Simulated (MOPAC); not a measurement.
## Cu3N: one setting at a time in MOPAC

Simulated with MOPAC 23.2.5. This is a test of settings. The cell began as a measured structure and was relaxed with r2SCAN in plane waves (unnamed code). All runs are without spin polarisation.

It is cubic, Pm-3m (No. 221); conventional cell a = 3.789 Å, 13.60 Å³ an atom. Cu has 2 N at 1.89 Å; N has 6 Cu at 1.89 Å.

The base run uses PM7 on a cluster of 108 atoms.

```
PM7 1SCF GRADIENTS AUX(PRECISION=6) THREADS=1
crystal as a cluster of 3x3x3 conventional cells

Cu 1.894685 1 0.000000 1 0.000000 1
Cu 0.000000 1 1.894685 1 0.000000 1
Cu 0.000000 1 0.000000 1 1.894685 1
N 0.000000 1 0.000000 1 0.000000 1
Cu 1.894685 1 0.000000 1 3.789370 1
Cu 0.000000 1 1.894685 1 3.789370 1
Cu 0.000000 1 0.000000 1 5.684055 1
N 0.000000 1 0.000000 1 3.789370 1
Cu 1.894685 1 0.000000 1 7.578740 1
Cu 0.000000 1 1.894685 1 7.578740 1
Cu 0.000000 1 0.000000 1 9.473425 1
N 0.000000 1 0.000000 1 7.578740 1
Cu 1.894685 1 3.789370 1 0.000000 1
Cu 0.000000 1 5.684055 1 0.000000 1
Cu 0.000000 1 3.789370 1 1.894685 1
N 0.000000 1 3.789370 1 0.000000 1
Cu 1.894685 1 3.789370 1 3.789370 1
Cu 0.000000 1 5.684055 1 3.789370 1
Cu 0.000000 1 3.789370 1 5.684055 1
N 0.000000 1 3.789370 1 3.789370 1
Cu 1.894685 1 3.789370 1 7.578740 1
Cu 0.000000 1 5.684055 1 7.578740 1
Cu 0.000000 1 3.789370 1 9.473425 1
[... 71 lines left out ...]
Cu 7.578740 1 3.789370 1 9.473425 1
N 7.578740 1 3.789370 1 7.578740 1
Cu 9.473425 1 7.578740 1 0.000000 1
Cu 7.578740 1 9.473425 1 0.000000 1
Cu 7.578740 1 7.578740 1 1.894685 1
N 7.578740 1 7.578740 1 0.000000 1
Cu 9.473425 1 7.578740 1 3.789370 1
Cu 7.578740 1 9.473425 1 3.789370 1
Cu 7.578740 1 7.578740 1 5.684055 1
N 7.578740 1 7.578740 1 3.789370 1
Cu 9.473425 1 7.578740 1 7.578740 1
Cu 7.578740 1 9.473425 1 7.578740 1
Cu 7.578740 1 7.578740 1 9.473425 1
N 7.578740 1 7.578740 1 7.578740 1
Tv 11.368110 1 0.000000 1 0.000000 1
Tv 0.000000 1 11.368110 1 0.000000 1
Tv 0.000000 1 0.000000 1 11.368110 1
```

Command: `mopac run.mop`. It took 3.6 min on 1 thread of Arm Neoverse V1, with other jobs on the host, peak memory 0.19 GiB.

It converged with a gap of 3.07 eV. MOPAC's gap is a Hartree-Fock orbital gap, usually far wider than a measured one, and its energy is the heat of formation.

Each further run moved one setting: method (Hamiltonian); CUTOFP (reach of the lattice sums in Å); CHARGE (charge of the cell); cluster (size of the cluster in conventional cells). Changes are from the base run, which isn't itself converged in every setting; energies of another Hamiltonian, functional, basis or charge aren't compared.

```
                          setting  how it ended  gap change (eV)  energy change (meV/atom)  time (s)
                     method = RM1       refused                –                         –      0.05
                      CUTOFP = 40     converged             0.00                      -0.7       220
                   method = MNDOD       refused                –                         –      0.05
                    method = MNDO       refused                –                         –      0.05
     CHARGE = 2 (poor on purpose)       refused                –                         –      0.05
cluster = 1x1x1 (poor on purpose)       refused                –                         –      0.05
```

With method = RM1 nothing was computed: the Hamiltonian has no parameters for an element here. CUTOFP = 40 changes nothing that matters here. With method = MNDOD nothing was computed: the Hamiltonian has no parameters for an element here. With method = MNDO nothing was computed: the Hamiltonian has no parameters for an element here. With CHARGE = 2 nothing was computed: the program refuses a charged unit cell. With cluster = 1x1x1 nothing was computed: the program stopped at its input check.

The end of the log, shortened, for method = RM1:

```
    NO.       ATOM           X           Y           Z
  N: (RM1): G.B. ROCHA, R.O. FREIRE, A.M.SIMAS, J.J.P. STEWART, J. COMP. CHEM. 27, 1101 (2006)
 DATA ARE NOT AVAILABLE FOR ELEMENT NO. 29
          SOME ELEMENTS HAVE BEEN SPECIFIED FOR WHICH
          NO PARAMETERS ARE AVAILABLE.  CALCULATION STOPPED.
          Parameters for some elements are missing
           Empirical Formula: N27 Cu81  =   108 atoms
 *     Error and normal termination messages reported in this calculation     *
 * Parameters for some elements are missing                                   *
 * JOB ENDED NORMALLY                                                         *
 TOTAL JOB TIME:             0.00 SECONDS
 == MOPAC DONE ==
```
